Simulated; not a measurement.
# TlInTe₂ (I4/mcm), zone-centre modes

Method: DFT PBEsol, scalar-relativistic, plane waves, PAW. Settings: plane waves to 420 eV, k-mesh 6×6×6 (Γ-centred), Gaussian smearing 0.03 eV. Spin–orbit coupling is left out, which can shift energies with elements as heavy as these. No spin polarisation.

The undisturbed cell (relaxed at this level; it needn't be the usual structure):

```
Tl In Te
1.0
    -4.20517    4.20517    3.56199
     4.20517   -4.20517    3.56199
     4.20517    4.20517   -3.56199
Tl In Te
2 2 4
Direct
  0.25000 0.25000 0.00000
  0.75000 0.75000 0.00000
  0.75000 0.25000 0.50000
  0.25000 0.75000 0.50000
  0.68456 0.18456 0.86913
  0.18456 0.31544 0.50000
  0.31544 0.81544 0.13087
  0.81544 0.68456 0.50000
```

Harmonic modes by finite displacements of 0.02 Å, without the LO–TO term.

(1) At this geometry, is the structure stable against these modes?

(2) List the wavenumbers in cm⁻¹.

## Answers

(1) Yes: no mode is imaginary beyond 10 cm⁻¹, and only the three translations lie near zero.

(2) 0, 0, 0, 23, 26, 31, 31, 38, 38, 45, 45, 73, 73, 73, 74, 83, 103, 123, 134, 134, 137, 156, 156, 182.

Cost: 1 run of about 8.9 core-minutes, on Arm Neoverse V2 (shared hosts).